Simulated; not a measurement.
**Pm-3m: 4 crystals compared**

All 4 crystals share space group Pm-3m (No. 221) and the same kinds of sites, 2 atoms in the primitive cell. They are database entries and needn't be the stable phases. The set is a selection: crystals with an unstable lattice, a very soft shear in a metal or doubtful stress slopes were left out. Cells are relaxed by PAW under the functional.

Quantity: elastic moduli (Hill averages, relaxed ions; θ_D from sound speeds over directions). Level: PBEsol, all-electron LAPW, scalar-relativistic.

```
crystal  cell (conventional)    k mesh  smearing (eV)  B (GPa)  G (GPa)  C11 (GPa)  C44 (GPa)      ν  θ_D (K)
   LiHg          a = 3.261 Å  14×14×14           0.10     38.6     17.3       48.2       30.7  0.304      164
   CaHg          a = 3.719 Å  12×12×12           0.05     42.0     18.5       53.4       30.7  0.308      169
   SrHg          a = 3.920 Å  12×12×12           0.10        ?        ?          ?          ?      ?        ?
   BaHg          a = 4.091 Å  10×10×10           0.10     28.2     16.9       47.6       18.7  0.250      146
```

Task: What did the calculation give for SrHg?

Result: B = 33.0 GPa, G = 15.6 GPa, C11 = 46.2 GPa, C44 = 21.1 GPa, ν = 0.296, θ_D = 148 K.

Keep in mind: responses of metals move with mesh and smearing; no spin-orbit coupling on heavy atoms.

Cost: 4 timed runs behind this (PBEsol elastic-constant; inputs of 2 atoms) needed 2.4 to 7.2 min of wall time each, on one thread of various Arm Neoverse and Intel Xeon processors. Launch command of the longest: `dft run input.yaml --threads 1 --pin off --max-ram 2048MiB --backend cpu --events-out ev --progress --plain --runs-dir out`. The hosts were shared, so the times are rough. The program was a development build.
